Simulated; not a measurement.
Runs of the program on CuO. The typed cell holds 4 atoms: a = 2.988 Å, b = 2.816 Å, c = 5.493 Å, α = 74.89°, β = 74.25°, γ = 66.24°. The cell comes from a database or a generator and needn't be the stable form of this composition.

```csv
task,level,potentials or basis,cell,k mesh,cutoff (eV),points for each segment of the path,mesh quality,gap on the mesh (eV),pressure (GPa),largest force (eV/Å)
relaxation of cell and atoms,PBE,built-in PAW,relaxed,10 × 10 × 5,420,-,not flagged,none,0.0,-
band structure,PBE,PseudoDojo standard (PBE files),as given,10 × 10 × 5,1252,14,not flagged,none,-3.8,1.65
density of states,r2SCAN,built-in PAW,as given,10 × 10 × 5,500,-,not flagged,none,(a),1.65
single point,PBE,built-in PAW,as given,4 × 5 × 3,420,-,coarse,none,-3.8,1.71
```

Alike in all rows: no spin polarisation; smearing fermi-dirac 0.05 eV.

Q: Estimate the missing entries.

A: (a) -10.8.

Caveats: some runs use coarse meshes; the run has no spin polarisation; semilocal functionals often make such compounds metallic where correlation or magnetic order opens a gap, which also shifts bond lengths; forces of over 1 eV/Å show positions far from the minimum, so gaps and moduli don't describe the material at rest (some runs); the plane-wave basis is chosen anew once the cell has moved, so the energies of steps on either side of that aren't comparable (some runs); the PAW data sets come from PBE, with cores solved anew for the run's functional, which leaves a small shift of forces and pressure (some runs).

A gap of «none» marks a metal or a gap under the smearing width.

Timing: 4 timed runs behind this (inputs of 4 atoms) needed 1.7 s to 10 min of wall time each, on 2 threads of Arm Neoverse V1. For example: PBE single point, 1.7 s; PBE band structure, 93 s; PBE cell relaxation, 10 min. Launch command: `dft run input.yaml --threads 2 --pin off --max-ram 5632MiB --backend cpu --events-out ev --progress --plain --runs-dir out`. This isn't a like-for-like benchmark. The hosts were shared, and the program was a development build.
